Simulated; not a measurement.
**B6P: experiment and calculation**

**What was measured.**

From “Thermoelastic equation of state of boron subphosphide B12P2”, 2016, arxiv:1612.05384, for a powder of B6P: lattice constant a 5.992 ± 0.004 Å.

“Mechanical properties of boron phosphides”, 2019, arxiv:1901.06272 reports, for a ceramic of B6P: lattice constant c 11.861 ± 0.008 Å.

How close the calculation comes is told below.

The calculation used DFT r2SCAN, scalar-relativistic, plane waves, PAW.

Plane waves to 500 eV, a k mesh through Γ of 6×6×6 on the computed 14-atom cell and Gaussian smearing (0.02 eV); no spin polarisation.

Relaxed structure, symmetry kept:

```cif
data_structure
_symmetry_space_group_name_H-M 'R-3m:H'
_symmetry_Int_Tables_number 166
_cell_length_a 5.9797
_cell_length_b 5.9797
_cell_length_c 11.8294
_cell_angle_alpha 90.000
_cell_angle_beta 90.000
_cell_angle_gamma 120.000
_cell_volume 366.31
loop_
_atom_site_label
_atom_site_type_symbol
_atom_site_symmetry_multiplicity
_atom_site_Wyckoff_symbol
_atom_site_fract_x
_atom_site_fract_y
_atom_site_fract_z
_atom_site_occupancy
B1 B 18 h 0.15546 0.84454 0.02844 1
B2 B 18 h 0.22874 0.77126 0.78404 1
P1 P 6 c 0.33333 0.66667 0.07181 1
```

```json
{
 "Space group": "R-3m (No. 166)",
 "Volume per atom": "8.72 Å³",
 "Formation energy from the elements' standard states (uncorrected)": "-0.326 eV/atom",
 "Generalised Kohn–Sham band gap": "2.67 eV, indirect from T to L",
 "Löwdin character of the top 1 eV of the valence band": "B 2p 84 %, P 3p 10 %",
 "Löwdin character of the lowest 1 eV of the conduction band": "B 2p 48 %, P 3p 34 %, unprojected 6 %",
 "Electron masses at the edge by Cartesian direction of the standard setting (m_e; degenerate bands sorted by energy; no spin-orbit coupling)": "x: 0.52; y: 0.42; z: 0.25",
 "Hole masses at the edge by Cartesian direction of the standard setting (m_e; degenerate bands sorted by energy; no spin-orbit coupling)": "x: 1.0; y: 1.0; z: 0.32",
 "Bulk modulus": "206 GPa",
 "Its pressure derivative": "3.6",
 "Electronic dielectric constant xx, yy, zz of the standard setting (independent particles)": "7.6, 7.6, 7.8"
}
```

A measured lattice constant a of B6P is 5.992 Å (powder; the paper above); the calculated 5.980 Å misses it by -0.2 %. Against the measured lattice constant c of B6P, 11.861 Å (ceramic; the paper above), the calculated 11.829 Å is off by -0.3 %. The calculation is for 0 K without zero-point motion.

Cost: 12 runs of about 24 core-minutes in all, on Intel Xeon Processor @ 2.70GHz (shared hosts).